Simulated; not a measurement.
**LiMnO2 under changes of volume**

One of the cells (9.185 Å³/atom); the others are scaled copies at fixed shape and fractional positions:

```
CELL_PARAMETERS angstrom
2.72037 -1.40494 0.00000
2.72037 1.40494 0.00000
-2.36769 0.00000 4.80626
ATOMIC_POSITIONS crystal
Mn 0.00000 0.00000 0.00000
O 0.27363 0.27363 0.76623
O 0.72637 0.72637 0.23377
Li 0.50000 0.50000 0.50000
```

The cell comes from a database or a generator and needn't be the stable form of this composition.

| Quantity | Value |
| --- | --- |
| Program | unnamed code |
| Functional | PBE |
| Potentials or basis | built-in PAW |
| Cutoff | 420 eV (not typed: the program's choice for these potentials) |
| k mesh | 11 × 11 × 6 |
| Occupations | fermi-dirac, width 0.05 eV |
| Spin | collinear spin, ferromagnetic start |
| Starting moments | [4.0, 0.0, 0.0, 0.0] μB |

```tsv
volume (Å³/atom)	energy over the lowest point (meV/atom)	pressure (GPa)	gap on the mesh (eV)	largest force (eV/Å)
8.634	38.65	16.9	0.05	0.842
8.817	21.88	12.3	0.16	0.578
9.001	10.19	8.1	0.26	0.338
9.185	3.04	4.4	0.35	0.136
9.368	0.00	1.0	0.44	0.141
9.552	0.63	-2.1	0.52	0.311
9.736	?	?	?	?
```

What does the run at 9.736 Å³/atom give?

Energy over the lowest point 4.58 meV/atom; pressure -4.8 GPa; gap on the mesh 0.60 eV; largest force 0.480 eV/Å.

Worked out: A Birch-Murnaghan fit of order 3 (a polynomial in V^(-2/3)) to the other rows has its minimum at 9.43 Å³/atom with B0 = V·E''(V) = 158 GPa and B' = 4.7 at fixed shape and positions, which overstates the stiffness. It gives 4.52 meV/atom at 9.736 Å³/atom, against the run's 4.58, and -dE/dV = -4.7 GPa, against -4.8.

Energies are extrapolated to zero smearing.

Caveats: odd divisions of the mesh miss points on the zone boundary, where band edges often lie, so the gap on the mesh can be too wide; a cell with one magnetic atom can't hold antiferromagnetic order, which such compounds often take.

A mesh can miss the band edges.

Timing: 7 timed runs behind this (PBE single point; inputs of 4 atoms) took 9.1 to 11 s of wall time each (median 11 s), on 2 threads of AMD EPYC 7B13 (Zen 3). Launch command: `dft run input.yaml --threads 2 --pin off --max-ram 5120MiB --backend cpu --events-out ev --progress --plain --runs-dir out`. The hosts were shared, and the program was a development build.
